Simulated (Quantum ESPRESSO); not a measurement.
# CrN (P-6m2) in Quantum ESPRESSO: reference runs

How does CrN come out in PBEsol? The cell is run as given and disturbed.

Program: Quantum ESPRESSO 7.5. These are calculated values, not measurements. Logs are shortened: lines on timing, memory, paths and dates and some standing lists are left out, and cuts for length are marked.

## 1. Starting point

Symmetry: P-6m2, No. 187, hexagonal system. Conventional cell: a = 2.672 Å, b = 2.672 Å, c = 2.579 Å, α = 90.00°, β = 90.00°, γ = 120.00°. Cr (site symmetry -6m2) has 6 N at 2.01 Å as nearest neighbours. N (site symmetry -6m2) is surrounded by 6 Cr at 2.01 Å.

The cell comes from a database or a generator and needn't be the stable form of this composition.

## 2. Single point, PBEsol, collinear spin, ferromagnetic start

Contents of pw.in:

```
&CONTROL
  calculation = 'scf'
  prefix = 'pwscf'
  outdir = './tmp'
  pseudo_dir = './pseudo'
  tprnfor = .true.
  tstress = .true.
  disk_io = 'low'
/
&SYSTEM
  ibrav = 0
  celldm(1) = 8
  nat = 2
  ntyp = 2
  ecutwfc = 45
  ecutrho = 360
  nbnd = 19
  occupations = 'smearing'
  smearing = 'fd'
  degauss = 0.00367493
  nspin = 2
  starting_magnetization(1) = 0.2143
  starting_magnetization(2) = 0
/
&ELECTRONS
  conv_thr = 4d-10
  electron_maxstep = 120
  mixing_beta = 0.3
/
ATOMIC_SPECIES
Cr    51.9961 cr_pbesol_v1.5.uspp.F.UPF
N     14.0070 n_pbesol_v1.2.uspp.F.UPF
CELL_PARAMETERS alat
  0.6311178968622   0.0000000000000   0.0000000000000
 -0.3155589484429   0.5465641314777   0.0000000000000
  0.0000000000000   0.0000000000000   0.6091870140249
ATOMIC_POSITIONS crystal
Cr     0.6666666667    0.3333333333    0.5000000000
N      0.3333333333    0.6666666667    0.0000000000
K_POINTS automatic
11 11 10 0 0 0
```

Contents of pp_density.in:

```
&INPUTPP
  prefix = 'pwscf'
  outdir = './tmp'
  filplot = 'density.dat'
  plot_num = 0
/
&PLOT
  nfile = 1
  filepp(1) = 'density.dat'
  iflag = 3
  output_format = 6
  fileout = 'density.cube'
/
```

Contents of pp_potential.in:

```
&INPUTPP
  prefix = 'pwscf'
  outdir = './tmp'
  filplot = 'potential.dat'
  plot_num = 11
/
&PLOT
  nfile = 1
  filepp(1) = 'potential.dat'
  iflag = 3
  output_format = 6
  fileout = 'potential.cube'
/
```

Contents of pp_spin.in:

```
&INPUTPP
  prefix = 'pwscf'
  outdir = './tmp'
  filplot = 'spin.dat'
  plot_num = 6
/
&PLOT
  nfile = 1
  filepp(1) = 'spin.dat'
  iflag = 3
  output_format = 6
  fileout = 'spin.cube'
/
```

Potentials or basis: GBRV 1.5 PBEsol.

Launch:

```console
> OMP_NUM_THREADS=1 mpirun -n 2 pw.x -nk 2 -in pw.in > pw.out
> OMP_NUM_THREADS=1 mpirun -n 1 pp.x -in pp_density.in > pp_density.out
> OMP_NUM_THREADS=1 mpirun -n 1 pp.x -in pp_potential.in > pp_potential.out
> OMP_NUM_THREADS=1 mpirun -n 1 pp.x -in pp_spin.in > pp_spin.out
```

pw.out:

```text
This program is part of the open-source Quantum ESPRESSO suite
     for quantum simulation of materials; please cite
         "P. Giannozzi et al., J. Phys.:Condens. Matter 21 395502 (2009);
         "P. Giannozzi et al., J. Phys.:Condens. Matter 29 465901 (2017);
         "P. Giannozzi et al., J. Chem. Phys. 152 154105 (2020);
     in publications or presentations arising from this work. More details at

     Message from routine setup:
     using ibrav=0 with symmetry is DISCOURAGED, use correct ibrav instead

     K-points division:     npool     =       2
     Subspace diagonalization in iterative solution of the eigenvalue problem:
     a serial algorithm will be used

     G-vector sticks info
     --------------------
     sticks:   dense  smooth     PW     G-vecs:    dense   smooth      PW
     Sum         637     313    109                12425     4365     863

     Using Slab Decomposition

     bravais-lattice index     =            0
     lattice parameter (alat)  =       8.0000  a.u.
     unit-cell volume          =     107.5901 (a.u.)^3
     number of atoms/cell      =            2
     number of atomic types    =            2
     number of electrons       =        19.00
     number of Kohn-Sham states=           19
     kinetic-energy cutoff     =      45.0000  Ry
     charge density cutoff     =     360.0000  Ry
     scf convergence threshold =      4.0E-10
     mixing beta               =       0.3000
     number of iterations used =            8  plain     mixing
     Exchange-correlation= SLA  PW   PSX  PSC
                           (   1   4  10   8   0   0   0)

     celldm(1)=   8.000000  celldm(2)=   0.000000  celldm(3)=   0.000000
     celldm(4)=   0.000000  celldm(5)=   0.000000  celldm(6)=   0.000000

     crystal axes: (cart. coord. in units of alat)
               a(1) = (   0.631118   0.000000   0.000000 )
               a(2) = (  -0.315559   0.546564   0.000000 )
               a(3) = (   0.000000   0.000000   0.609187 )

     reciprocal axes: (cart. coord. in units 2 pi/alat)
               b(1) = (  1.584490  0.914806 -0.000000 )
               b(2) = (  0.000000  1.829611  0.000000 )
               b(3) = (  0.000000 -0.000000  1.641532 )

     PseudoPot. # 1 for Cr read from file:
     cr_pbesol_v1.5.uspp.F.UPF
     Pseudo is Ultrasoft + core correction, Zval = 14.0
     Generated by new atomic code, or converted to UPF format
     Using radial grid of  857 points,  6 beta functions with:
                l(1) =   0
                l(2) =   0
                l(3) =   1
                l(4) =   1
                l(5) =   2
                l(6) =   2
     Q(r) pseudized with  8 coefficients,  rinner =    0.950   0.950   0.950
                                                       0.950   0.950

     PseudoPot. # 2 for N  read from file:
     n_pbesol_v1.2.uspp.F.UPF
     Pseudo is Ultrasoft + core correction, Zval =  5.0
     Generated by new atomic code, or converted to UPF format
     Using radial grid of  729 points,  4 beta functions with:
                l(1) =   0
                l(2) =   0
                l(3) =   1
                l(4) =   1
     Q(r) pseudized with  8 coefficients,  rinner =    0.900   0.900   0.900

     atomic species   valence    mass     pseudopotential
     Cr               14.00    51.99610     Cr( 1.00)
     N                 5.00    14.00700     N ( 1.00)

     Starting magnetic structure
     atomic species   magnetization
     Cr              0.214
     N               0.000

     12 Sym. Ops. (no inversion) found

   Cartesian axes

     site n.     atom                  positions (alat units)
         1        Cr     tau(   1) = (   0.3155589   0.1821880   0.3045935  )
         2        N      tau(   2) = (  -0.0000000   0.3643761   0.0000000  )

     number of k points=    96  Fermi-Dirac smearing, width (Ry)=  0.0037
                       cart. coord. in units 2pi/alat
        k(    1) = (   0.0000000   0.0000000   0.0000000), wk =   0.0008264
        k(    2) = (   0.0000000   0.0000000   0.1641532), wk =   0.0016529
        k(    3) = (   0.0000000   0.0000000   0.3283064), wk =   0.0016529
        k(    4) = (   0.0000000   0.0000000   0.4924596), wk =   0.0016529
        k(    5) = (   0.0000000   0.0000000   0.6566128), wk =   0.0016529
        k(    6) = (   0.0000000   0.0000000  -0.8207660), wk =   0.0008264
[... 88 lines left out ...]
        k(   95) = (   0.4321336   0.9148057   0.6566128), wk =   0.0099174
        k(   96) = (   0.4321336   0.9148057  -0.8207660), wk =   0.0049587

     Dense  grid:    12425 G-vectors     FFT dimensions: (  32,  32,  30)

     Smooth grid:     4365 G-vectors     FFT dimensions: (  24,  24,  24)

     Check: negative core charge=   -0.000010
     Generating pointlists ...
     new r_m :   0.1959 (alat units)  1.5672 (a.u.) for type    1
     new r_m :   0.1959 (alat units)  1.5672 (a.u.) for type    2

     Initial potential from superposition of free atoms

     starting charge      18.0000, renormalised to      19.0000

     negative rho (up, down):  6.076E-04 3.871E-04
     Starting wfcs are   14 randomized atomic wfcs +    5 random wfcs

     Self-consistent Calculation

     iteration #  1     ecut=    45.00 Ry     beta= 0.30
     Davidson diagonalization with overlap
     ethr =  1.00E-02,  avg # of iterations =  4.9

     negative rho (up, down):  7.497E-04 1.018E-03

     total energy              =    -195.08426499 Ry
     estimated scf accuracy    <       2.14282449 Ry

     total magnetization       =     1.00 Bohr mag/cell
     absolute magnetization    =     1.08 Bohr mag/cell

     iteration #  2     ecut=    45.00 Ry     beta= 0.30
     Davidson diagonalization with overlap
     ethr =  1.00E-02,  avg # of iterations =  1.7

     negative rho (up, down):  3.587E-04 1.068E-03

     total energy              =    -195.48269176 Ry
     estimated scf accuracy    <       0.46198203 Ry

     total magnetization       =     0.97 Bohr mag/cell
     absolute magnetization    =     1.45 Bohr mag/cell

     iteration #  3     ecut=    45.00 Ry     beta= 0.30
     Davidson diagonalization with overlap
     ethr =  2.43E-03,  avg # of iterations =  1.0

     negative rho (up, down):  0.000E+00 1.464E-03

     total energy              =    -195.56045372 Ry
     estimated scf accuracy    <       0.06841604 Ry

     total magnetization       =     0.93 Bohr mag/cell
     absolute magnetization    =     1.21 Bohr mag/cell

     iteration #  4     ecut=    45.00 Ry     beta= 0.30
     Davidson diagonalization with overlap
     ethr =  3.60E-04,  avg # of iterations =  2.3

     negative rho (up, down):  0.000E+00 1.409E-03

     total energy              =    -195.57029737 Ry
     estimated scf accuracy    <       0.04720616 Ry

     total magnetization       =     0.77 Bohr mag/cell
     absolute magnetization    =     1.07 Bohr mag/cell

     iteration #  5     ecut=    45.00 Ry     beta= 0.30
     Davidson diagonalization with overlap
     ethr =  2.48E-04,  avg # of iterations =  1.2

     negative rho (up, down):  0.000E+00 1.393E-03

     total energy              =    -195.58096610 Ry
     estimated scf accuracy    <       0.01564920 Ry

     total magnetization       =     0.67 Bohr mag/cell
     absolute magnetization    =     0.89 Bohr mag/cell

     iteration #  6     ecut=    45.00 Ry     beta= 0.30
     Davidson diagonalization with overlap
     ethr =  8.24E-05,  avg # of iterations =  1.3

     negative rho (up, down):  0.000E+00 1.642E-03

     total energy              =    -195.58337353 Ry
     estimated scf accuracy    <       0.00737490 Ry

     total magnetization       =     0.42 Bohr mag/cell
     absolute magnetization    =     0.61 Bohr mag/cell

     iteration #  7     ecut=    45.00 Ry     beta= 0.30
     Davidson diagonalization with overlap
     ethr =  3.88E-05,  avg # of iterations =  1.1

     negative rho (up, down):  1.689E-04 1.017E-03

     total energy              =    -195.58289248 Ry
     estimated scf accuracy    <       0.01699943 Ry

     total magnetization       =     0.59 Bohr mag/cell
     absolute magnetization    =     0.86 Bohr mag/cell

     iteration #  8     ecut=    45.00 Ry     beta= 0.30
     Davidson diagonalization with overlap
     ethr =  3.88E-05,  avg # of iterations =  1.2

     negative rho (up, down):  2.506E-04 9.382E-04

     total energy              =    -195.58874351 Ry
     estimated scf accuracy    <       0.00113714 Ry

     total magnetization       =     0.29 Bohr mag/cell
     absolute magnetization    =     0.41 Bohr mag/cell

     iteration #  9     ecut=    45.00 Ry     beta= 0.30
     Davidson diagonalization with overlap
     ethr =  5.98E-06,  avg # of iterations =  1.3

     negative rho (up, down):  2.422E-04 9.465E-04

     total energy              =    -195.58890013 Ry
     estimated scf accuracy    <       0.00043162 Ry

     total magnetization       =     0.25 Bohr mag/cell
     absolute magnetization    =     0.35 Bohr mag/cell

     iteration # 10     ecut=    45.00 Ry     beta= 0.30
     Davidson diagonalization with overlap
     ethr =  2.27E-06,  avg # of iterations =  1.2
[... 37 lines left out ...]
     negative rho (up, down):  5.232E-04 6.722E-04

     total energy              =    -195.58940017 Ry
     estimated scf accuracy    <       0.00001024 Ry

     total magnetization       =     0.06 Bohr mag/cell
     absolute magnetization    =     0.08 Bohr mag/cell

     iteration # 14     ecut=    45.00 Ry     beta= 0.30
     Davidson diagonalization with overlap
     ethr =  5.39E-08,  avg # of iterations =  1.0

     negative rho (up, down):  5.982E-04 5.918E-04

     total energy              =    -195.58922492 Ry
     estimated scf accuracy    <       0.00001418 Ry

     total magnetization       =     0.07 Bohr mag/cell
     absolute magnetization    =     0.09 Bohr mag/cell

     iteration # 15     ecut=    45.00 Ry     beta= 0.30
     Davidson diagonalization with overlap
     ethr =  5.39E-08,  avg # of iterations =  2.2

     negative rho (up, down):  5.952E-04 5.951E-04

     total energy              =    -195.58945234 Ry
     estimated scf accuracy    <       0.00000166 Ry

     total magnetization       =    -0.01 Bohr mag/cell
     absolute magnetization    =     0.01 Bohr mag/cell

     iteration # 16     ecut=    45.00 Ry     beta= 0.30
     Davidson diagonalization with overlap
     ethr =  8.73E-09,  avg # of iterations =  1.0

     negative rho (up, down):  5.917E-04 6.004E-04

     total energy              =    -195.58945098 Ry
     estimated scf accuracy    <       0.00000021 Ry

     total magnetization       =    -0.00 Bohr mag/cell
     absolute magnetization    =     0.00 Bohr mag/cell

     iteration # 17     ecut=    45.00 Ry     beta= 0.30
     Davidson diagonalization with overlap
     ethr =  1.11E-09,  avg # of iterations =  2.0

     negative rho (up, down):  5.947E-04 5.972E-04

     total energy              =    -195.58945276 Ry
     estimated scf accuracy    <       0.00000006 Ry

     total magnetization       =     0.00 Bohr mag/cell
     absolute magnetization    =     0.01 Bohr mag/cell

     iteration # 18     ecut=    45.00 Ry     beta= 0.30
     Davidson diagonalization with overlap
     ethr =  3.06E-10,  avg # of iterations =  2.0

     negative rho (up, down):  5.956E-04 5.962E-04

     total energy              =    -195.58945309 Ry
     estimated scf accuracy    <          2.3E-09 Ry

     total magnetization       =     0.00 Bohr mag/cell
     absolute magnetization    =     0.00 Bohr mag/cell

     iteration # 19     ecut=    45.00 Ry     beta= 0.30
     Davidson diagonalization with overlap
     ethr =  1.19E-11,  avg # of iterations =  2.1

     negative rho (up, down):  5.956E-04 5.962E-04

     Magnetic moment per site  (integrated on atomic sphere of radius R)
     atom   1 (R=0.196)  charge= 11.0677  magn=  0.0003
     atom   2 (R=0.196)  charge=  4.4018  magn= -0.0000

     End of self-consistent calculation

     Number of k-points >= 100: set verbosity='high' to print the bands.

     the Fermi energy is    19.6014 ev

!    total energy              =    -195.58945312 Ry
     estimated scf accuracy    <          3.8E-10 Ry
     smearing contrib. (-TS)   =      -0.00087092 Ry
     internal energy E=F+TS    =    -195.58858220 Ry

     The total energy is F=E-TS. E is the sum of the following terms:
     one-electron contribution =     -53.69600505 Ry
     hartree contribution      =      39.44433143 Ry
     xc contribution           =     -27.63705007 Ry
     ewald contribution        =    -153.69985851 Ry

     total magnetization       =     0.00 Bohr mag/cell
     absolute magnetization    =     0.00 Bohr mag/cell

     convergence has been achieved in  19 iterations

     negative rho (up, down):  5.956E-04 5.962E-04

     Forces acting on atoms (cartesian axes, Ry/au):

     atom    1 type  1   force =    -0.00000000   -0.00000000    0.00000000
     atom    2 type  2   force =     0.00000000    0.00000000    0.00000000

     Total force =     0.000000     Total SCF correction =     0.000000

     Computing stress (Cartesian axis) and pressure

     negative rho (up, down):  5.956E-04 5.962E-04
          total   stress  (Ry/bohr**3)                   (kbar)     P=      -77.49
  -0.00057606  -0.00000000  -0.00000000          -84.74       -0.00       -0.00
  -0.00000000  -0.00057606   0.00000000           -0.00      -84.74        0.00
  -0.00000000  -0.00000000  -0.00042825           -0.00       -0.00      -63.00

=------------------------------------------------------------------------------=
   JOB DONE.
=------------------------------------------------------------------------------=
```

It took 26 s on 2 MPI ranks of Arm Neoverse V2, shared host; peak memory 0.16 GiB.

Results:

```
Free energy                                           : -2661.1301 eV
Pressure                                              : -7.7 GPa
Band gap on the k mesh                                : none (metal or under the smearing width)
Net moment                                            : 0.00 μB per cell
Absolute moment                                       : 0.00 μB per cell
Valence electrons inside the program's atomic spheres : Cr 11.07; N 4.40
```

Stress tensor (GPa, compression positive):
```
-8.47  0.00  0.00
 0.00 -8.47  0.00
 0.00  0.00 -6.30
```

Caveat: the starting moments collapsed, and a magnetic state may lie lower. With open d or f shells a metallic result of PBEsol can be an artefact of self-interaction; +U or a hybrid may open a gap.

## 3. Single point, PBEsol, collinear spin, ferromagnetic start (atoms moved at random, drawn with an rms of 0.05 Å)

Contents of pw.in:

```
&CONTROL
  calculation = 'scf'
  prefix = 'pwscf'
  outdir = './tmp'
  pseudo_dir = './pseudo'
  tprnfor = .true.
  tstress = .true.
  disk_io = 'nowf'
/
&SYSTEM
  ibrav = 0
  nat = 2
  ntyp = 2
  ecutwfc = 45
  ecutrho = 360
  nbnd = 19
  occupations = 'smearing'
  smearing = 'fd'
  degauss = 0.00367493
  nspin = 2
  starting_magnetization(1) = 0.2143
  starting_magnetization(2) = 0
/
&ELECTRONS
  conv_thr = 4d-10
  electron_maxstep = 120
  mixing_beta = 0.3
/
ATOMIC_SPECIES
Cr    51.9961 cr_pbesol_v1.5.uspp.F.UPF
N     14.0070 n_pbesol_v1.2.uspp.F.UPF
CELL_PARAMETERS angstrom
   2.6717856673    0.0000000000    0.0000000000
  -1.3358928337    2.3138342614    0.0000000000
   0.0000000000    0.0000000000    2.5789430800
ATOMIC_POSITIONS crystal
Cr     0.6711700000    0.3346280000    0.5006010000
N      0.3313420000    0.6867130000    0.0134010000
K_POINTS automatic
11 11 10 0 0 0
```

Potentials or basis: GBRV 1.5 PBEsol.

Launch:

```console
> OMP_NUM_THREADS=1 mpirun -n 2 pw.x -nk 2 -in pw.in > pw.out
```

pw.out:

```text
This program is part of the open-source Quantum ESPRESSO suite
     for quantum simulation of materials; please cite
[... 10 lines left out ...]
     --------------------
     sticks:   dense  smooth     PW     G-vecs:    dense   smooth      PW
     Sum         637     313    109                12425     4365     863

     Using Slab Decomposition

     bravais-lattice index     =            0
     lattice parameter (alat)  =       5.0489  a.u.
     unit-cell volume          =     107.5901 (a.u.)^3
     number of atoms/cell      =            2
     number of atomic types    =            2
     number of electrons       =        19.00
     number of Kohn-Sham states=           19
     kinetic-energy cutoff     =      45.0000  Ry
     charge density cutoff     =     360.0000  Ry
     scf convergence threshold =      4.0E-10
     mixing beta               =       0.3000
[... 303 lines left out ...]
     Magnetic moment per site  (integrated on atomic sphere of radius R)
     atom   1 (R=0.302)  charge= 10.9083  magn= -0.0000
     atom   2 (R=0.302)  charge=  4.2505  magn=  0.0000

     End of self-consistent calculation

     Number of k-points >= 100: set verbosity='high' to print the bands.

     the Fermi energy is    19.6029 ev

!    total energy              =    -195.58710472 Ry
     estimated scf accuracy    <          3.0E-10 Ry
     smearing contrib. (-TS)   =      -0.00083290 Ry
     internal energy E=F+TS    =    -195.58627181 Ry

     The total energy is F=E-TS. E is the sum of the following terms:
     one-electron contribution =     -53.77244369 Ry
     hartree contribution      =      39.48404435 Ry
     xc contribution           =     -27.64004058 Ry
     ewald contribution        =    -153.65783189 Ry

     total magnetization       =    -0.00 Bohr mag/cell
     absolute magnetization    =     0.00 Bohr mag/cell

     convergence has been achieved in  19 iterations

     negative rho (up, down):  5.489E-04 5.488E-04

     Forces acting on atoms (cartesian axes, Ry/au):

     atom    1 type  1   force =    -0.02176394    0.02333900    0.01674719
     atom    2 type  2   force =     0.02176394   -0.02333900   -0.01674719

     Total force =     0.050968     Total SCF correction =     0.000022

     Computing stress (Cartesian axis) and pressure

     negative rho (up, down):  5.489E-04 5.488E-04
          total   stress  (Ry/bohr**3)                   (kbar)     P=      -67.14
  -0.00055084   0.00002584  -0.00004606          -81.03        3.80       -6.78
   0.00002584  -0.00047482   0.00005306            3.80      -69.85        7.81
  -0.00004606   0.00005306  -0.00034348           -6.78        7.81      -50.53

=------------------------------------------------------------------------------=
   JOB DONE.
=------------------------------------------------------------------------------=
```

It took 2.3 min on 2 MPI ranks of Arm Neoverse V2, shared host; peak memory 0.34 GiB.

Results:

```
Free energy                                           : -2661.0981 eV
Pressure                                              : -6.7 GPa
Largest force                                         : 0.927 eV/Å
Band gap on the k mesh                                : none (metal or under the smearing width)
Net moment                                            : 0.00 μB per cell
Absolute moment                                       : 0.00 μB per cell
Valence electrons inside the program's atomic spheres : Cr 10.91; N 4.25
```

Forces in eV/Å, atoms in the order of the input:
```
Cr  -0.560  0.600  0.431
N    0.560 -0.600 -0.431
```

Caveat: the starting moments collapsed, and a magnetic state may lie lower.
